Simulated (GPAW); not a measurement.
The system is IrRh3.

```
Ir Rh
1.0
     3.81706    0.00000    0.00000
     0.00000    3.81706    0.00000
     0.00000    0.00000    3.81706
Ir Rh
1 3
Direct
  0.00000 0.00000 0.00000
  0.50000 0.50000 0.00000
  0.50000 0.00000 0.50000
  0.00000 0.50000 0.50000
```

The cell comes from a database or a generator and needn't be the stable form of this composition.

- Program: GPAW 26.7.0
- Task: relaxation of cell and atoms
- Functional: PBEsol
- Potentials or basis: PAW data sets generated in the run's folder for this functional
- Cutoff: 600 eV
- Basis: pw
- k mesh: 7 × 7 × 7
- Occupations: fermi-dirac, width 0.05 eV
- Spin: no spin polarisation

At the start: pressure -4.4 GPa; volume 13.90 Å³/atom.

Task: Where does the relaxation end?

Result: Over 3 steps the energy falls by 2.9 meV/atom and the volume is 13.70 Å³/atom (-1.5 %); space group Pm-3m (No. 221, to 0.05 Å).

Step by step:
```tsv
step	energy change (eV)	largest force (eV/Å)	pressure (GPa)	volume (Å³)
1	0.0000	0.0000	-4.42	55.61
2	-0.0055	0.0000	-3.21	55.39
3	-0.0115	0.0000	0.08	54.79
```

Final structure:
```xyz
4
Lattice="3.7982 0.0000 0.0000 0.0000 3.7982 0.0000 0.0000 0.0000 3.7982" Properties=species:S:1:pos:R:3 pbc="T T T"
Ir    0.0000    0.0000    0.0000
Rh    1.8991    1.8991    0.0000
Rh    1.8991    0.0000    1.8991
Rh    0.0000    1.8991    1.8991
```

Caveat: the real-space grid changes only in steps as the cell moves.

The PBEsol cell relaxation behind this (4 atoms in its input) took 2.6 min of wall time on one thread of Arm Neoverse V1. The host was shared with other jobs, which can slow a run.
